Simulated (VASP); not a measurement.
# TiSi (Amm2) in VASP: notebook

The runs below take TiSi through single point, with LDA.

Everything below comes from runs of VASP 6.6.1. Logs are shortened: lines on timing, memory, paths and dates and some standing lists are left out, and cuts for length are marked.

## Step 1: The structure

The structure is orthorhombic, space group Amm2 (No. 38). Conventional cell: a = 3.799 Å, b = 3.613 Å, c = 4.279 Å, α = 90.00°, β = 90.00°, γ = 90.00°. Ti (site symmetry mm2) has 8 Si at 2.62 to 2.90 Å and 4 Ti at 2.80 Å as nearest neighbours. Si (site symmetry mm2) has 8 Ti at 2.62 to 2.90 Å and 4 Si at 2.80 Å as nearest neighbours.

The cell comes from a database or a generator and needn't be the stable form of this composition.

## Step 2: Single point, LDA

The input, INCAR:

```
  ADDGRID = True
  ALGO = Normal
  EDIFF = 1E-6
  ENCUT = 400
  GGA = CA
  ISIF = 2
  ISMEAR = 0
  LASPH = True
  LCHARG = False
  LREAL = False
  LWAVE = False
  NELM = 100
  PREC = Accurate
  SIGMA = 0.05
```

The input, KPOINTS:

```
k-points
0
Gamma
  4 5 5
```

The input, POSCAR:

```
TiSi
1.0
    3.7989490000      0.0000000000      0.0000000000
    0.0000000000      1.8066970000      2.1394810000
    0.0000000000     -1.8066970000      2.1394810000
Ti Si
1 1
Direct
    0.0000000000      0.0448360000      0.0448360000
    0.5000000000      0.5566640000      0.5566640000
```

Potentials or basis: VASP PAW LDA potentials, release 64 (Ti_sv, Si).

On the command line:

```
> cat potpaw_LDA.64/Ti_sv/POTCAR potpaw_LDA.64/Si/POTCAR > POTCAR
> mpirun -np 1 vasp_std > vasp.out
```

OUTCAR:

```text
EDIFF = 1E-6
   ENCUT = 400
   GGA = CA
   ISIF = 2
   ISMEAR = 0
   LASPH = True
   LREAL = False
   NELM = 100
   PREC = Accurate

 Found     27 irreducible k-points:

 Following reciprocal coordinates:
            Coordinates               Weight
  0.000000  0.000000  0.000000      1.000000
  0.250000  0.000000  0.000000      2.000000
  0.500000  0.000000  0.000000      1.000000
  0.000000  0.200000  0.000000      4.000000
  0.250000  0.200000  0.000000      8.000000
  0.500000  0.200000  0.000000      4.000000
   k-points           NKPTS =     27   k-points in BZ     NKDIM =     27   number of bands    NBANDS=     12
   number of dos      NEDOS =    301   number of ions     NIONS =      2
   total plane-waves  NPLWV =   9072
   dimension x,y,z NGX =    28 NGY =   18 NGZ =   18
   dimension x,y,z NGXF=    56 NGYF=   36 NGZF=   36
   ions per type =               1   1
   NGX,Y,Z   is equivalent  to a cutoff of  12.25, 10.69, 10.69 a.u.
   NGXF,Y,Z  is equivalent  to a cutoff of  24.51, 21.37, 21.37 a.u.
 SYSTEM =  unknown system
   PREC   = accura    normal or accurate (medium, high low for compatibility)
   ISTART =      0    job   : 0-new  1-cont  2-samecut
   ICHARG =      2    charge: 1-file 2-atom 10-const
   ISPIN  =      1    spin polarized calculation?
   LNONCOLLINEAR =      F non collinear calculations
   LSORBIT =      F    spin-orbit coupling
   LASPH  =      T    aspherical Exc in radial PAW
   ENCUT  =  400.0 eV  29.40 Ry    5.42 a.u.   6.20  4.57  4.57*2*pi/ulx,y,z
   NELM   =    100;   NELMIN=  2; NELMDL= -5     # of ELM steps
   EDIFF  = 0.1E-05   stopping-criterion for ELM
   LREAL  =      F    real-space projection
   EDIFFG = 0.1E-04   stopping-criterion for IOM
   NSW    =      0    number of steps for IOM
   IBRION =     -1    ionic relax: 0-MD 1-quasi-New 2-CG
   NFREE  =      0    steps in history (QN), initial steepest desc. (CG)
   ISIF   =      2    stress and relaxation
   ISYM   =      2    0-nonsym 1-usesym 2-fastsym
   POTIM  = 0.5000    time-step for ionic-motion
   TEBEG  =    0.0;   TEEND  =   0.0 temperature during run
   PSTRESS=    0.0 pullay stress
   NELECT =      16.0000    total number of electrons
   NUPDOWN=      -1.0000    fix difference up-down
   EMIN   =  10.00;   EMAX   =-10.00  energy-range for DOS
   EFERMI =   0.00;   METHOD = LEGACY
   ISMEAR =     0;   SIGMA  =   0.05  broadening in eV -4-tet -1-fermi 0-gaus
   EFERMI_NEDOS =   21; number of points for ismear=-14 and -15
   IALGO  =     38    algorithm
   IMIX   =      4    mixing-type and parameters
     AMIX     =   0.40;   BMIX     =  1.00
     AMIX_MAG =   1.60;   BMIX_MAG =  1.00
  volume/ion in A,a.u.               =      14.68        99.10
  Fermi-wavevector in a.u.,A,eV,Ry     =   1.337065  2.526686 24.323706  1.787742
  Thomas-Fermi vector in A             =   2.465642
   LORBIT       =      0    0 simple, 1 ext, 2 COOP (PROOUT), +10 PAW based schemes
   GGA     = CA    functional components
   LHFCALC =     F    Hartree Fock is set to
   AEXX    =    0.0000 exact exchange contribution
   IVDW    =     0    specifies the selected vdW correction
   LEPSILON=     F    determine dielectric tensor
   LRPA    =     F    only Hartree local field effects (RPA)
 non-spin polarized calculation
 Gauss-broadening in eV      SIGMA  =   0.05
  energy-cutoff  :      400.00
  volume of cell :       29.37
 maximum number of plane-waves:       547
 NGX is ok and might be reduce to    28
   NGX = 13   NGY =  9   NGZ =  9

 number of electron      16.0000000 magnetization

 Free energy of the ion-electron system (eV)
  ---------------------------------------------------
  ext. energy  EPLUGINS =         0.00000000
  ---------------------------------------------------
  free energy    TOTEN  =       -15.64907760 eV

  energy without entropy =      -15.64390841  energy(sigma->0) =      -15.64649301

 E-fermi :   9.7515     XC(G=0): -11.9107

 val. band max:        9.7450095798   @ k =   0.2500   0.4000   0.4000
 cond. band min:       9.7684924531   @ k =   0.0000   0.4000   0.4000
 fundamental gap:      0.0234828734
 Fermi energy:         9.7514760308

 k-point     1 :       0.0000    0.0000    0.0000
  band No.  band energies     occupation
      1     -46.1478      2.00000
      2     -22.9375      2.00000
      3     -22.5352      2.00000
      4     -22.4337      2.00000
      5      -1.6620      2.00000
      6       7.5294      2.00000
      7       8.3724      2.00000
      8       8.7967      2.00000
      9      11.4769      0.00000
     10      12.1596      0.00000
     11      12.6128      0.00000
     12      15.0253      0.00000

 k-point     2 :       0.2500    0.0000    0.0000
  band No.  band energies     occupation
      1     -46.1467      2.00000
      2     -22.9597      2.00000
      3     -22.5343      2.00000
      4     -22.4329      2.00000
      5      -1.1067      2.00000
      6       5.1930      2.00000
      7       8.9360      2.00000
      8       9.8016      0.15589
      9      10.8577      0.00000
     10      11.8227      0.00000
     11      12.6552      0.00000
     12      16.4599      0.00000

 k-point     3 :       0.5000    0.0000    0.0000
  band No.  band energies     occupation
      1     -46.1458      2.00000
      2     -22.9818      2.00000
      3     -22.5333      2.00000
      4     -22.4321      2.00000
      5      -0.3021      2.00000
      6       3.5358      2.00000
      7       9.0873      2.00000
      8      10.4253      0.00000
      9      10.4539      0.00000
     10      11.5525      0.00000
     11      12.7008      0.00000
     12      17.0068      0.00000

 k-point     4 :       0.0000    0.2000    0.0000
  band No.  band energies     occupation
      1     -46.1233      2.00000
      2     -22.9130      2.00000
      3     -22.6873      2.00000
      4     -22.4643      2.00000
      5      -0.8749      2.00000
      6       7.8544      2.00000
      7       7.9434      2.00000
      8       8.5024      2.00000
      9      11.9550      0.00000
     10      12.0203      0.00000
     11      12.4897      0.00000
     12      12.5767      0.00000

 k-point     5 :       0.2500    0.2000    0.0000
  band No.  band energies     occupation
      1     -46.1224      2.00000
      2     -22.9332      2.00000
      3     -22.6853      2.00000
      4     -22.4634      2.00000
      5      -0.3991      2.00000
      6       5.7784      2.00000
      7       8.4650      2.00000
      8       9.2419      2.00000
      9      11.3342      0.00000
     10      11.6181      0.00000
     11      12.1532      0.00000
     12      13.7197      0.00000

 k-point     6 :       0.5000    0.2000    0.0000
  band No.  band energies     occupation
      1     -46.1216      2.00000
      2     -22.9532      2.00000
      3     -22.6833      2.00000
      4     -22.4625      2.00000
      5       0.2460      2.00000
      6       4.4017      2.00000
      7       8.9459      2.00000
      8       9.3009      2.00000
      9      10.7784      0.00000
     10      11.2717      0.00000
     11      12.2157      0.00000
     12      14.6566      0.00000

 [... further k-points ...]

------------------------ aborting loop because EDIFF is reached ----------------------------------------

  FORCE on cell =-STRESS in cart. coord.  units (eV):
  Direction    XX          YY          ZZ          XY          YZ          ZX
  --------------------------------------------------------------------------------------
  -------------------------------------------------------------------------------------
  Total       -2.0096683     -1.2287782     -1.0630474      0.0000000      0.0000000      0.0000000
  in kB     -109.6346269    -67.0342682    -57.9930577      0.0000000      0.0000000      0.0000000
  external PRESSURE =     -78.2206509 kB  Pullay stress =       0.0000000 kB

 VOLUME and BASIS-vectors are now :
 -----------------------------------------------------------------------------
  energy-cutoff  :      400.00
  volume of cell :       29.37
      direct lattice vectors                 reciprocal lattice vectors
     3.798949000  0.000000000  0.000000000     0.263230699  0.000000000  0.000000000
     0.000000000  1.806697000  2.139481000     0.000000000  0.276748121  0.233701538
     0.000000000 -1.806697000  2.139481000     0.000000000 -0.276748121  0.233701538

 POSITION                                       TOTAL-FORCE (eV/Angst)
 -----------------------------------------------------------------------------------
      0.00000      0.00000      0.19185         0.000000      0.000000      0.012578
      1.89947      0.00000      2.38194         0.000000      0.000000     -0.012578
 -----------------------------------------------------------------------------------
    total drift:                               -0.000000     -0.000000     -0.000195

  FREE ENERGIE OF THE ION-ELECTRON SYSTEM (eV)
  ---------------------------------------------------
  free  energy   TOTEN  =       -15.6490776042 eV

  energy  without entropy=      -15.6439084076  energy(sigma->0) =      -15.64649301
```

It took 8.2 s on 1 thread of AMD EPYC 7R43 (Zen 3), shared host; peak memory 0.12 GiB.

These settings aren't checked as converged: the numbers below hold their error.

Results:

* Free energy: -15.6491 eV
* Pressure: -7.8 GPa
* Largest force: 0.013 eV/Å
* Band gap on the k mesh: none (metal or under the smearing width)

Caveat: the k mesh is coarse (spacing up to 0.46 Å⁻¹), so the values aren't converged.

## Step 3: Single point, LDA

INCAR: that of step 2 with these lines changed.

```diff
@@ -1,2 +1,2 @@
-  ADDGRID = True
+  ADDGRID = False
   ALGO = Normal
@@ -7,3 +7,3 @@
   ISMEAR = 0
-  LASPH = True
+  LASPH = False
   LCHARG = False
```

KPOINTS is that of step 2.

POSCAR is that of step 2.

Potentials or basis: VASP PAW LDA potentials, release 64 (Ti_sv, Si).

On the command line:

```
> cat potpaw_LDA.64/Ti_sv/POTCAR potpaw_LDA.64/Si/POTCAR > POTCAR
> mpirun -np 1 vasp_std > vasp.out
```

It took 7.2 s on 1 thread of AMD EPYC 7R43 (Zen 3), shared host; peak memory 0.09 GiB.

These settings aren't checked as converged: the numbers below hold their error.

Results:

```
Free energy            : -15.6491 eV
Pressure               : -7.8 GPa
Largest force          : 0.013 eV/Å
Band gap on the k mesh : none (metal or under the smearing width)
```

Caveat: the k mesh is coarse (spacing up to 0.46 Å⁻¹), so the values aren't converged.

## Step 4: For comparison

An earlier run on the cell as given: functional PBEsol; potentials or basis VASP PAW PBE potentials, release 64 (Ti_sv, Si); cutoff 520 eV; k mesh 7 × 10 × 10; occupations fermi-dirac, width 0.05 eV; no spin polarisation.

- Pressure: -4.4 GPa
- Largest force: 0.042 eV/Å
- Band gap on the k mesh: none (metal or under the smearing width)
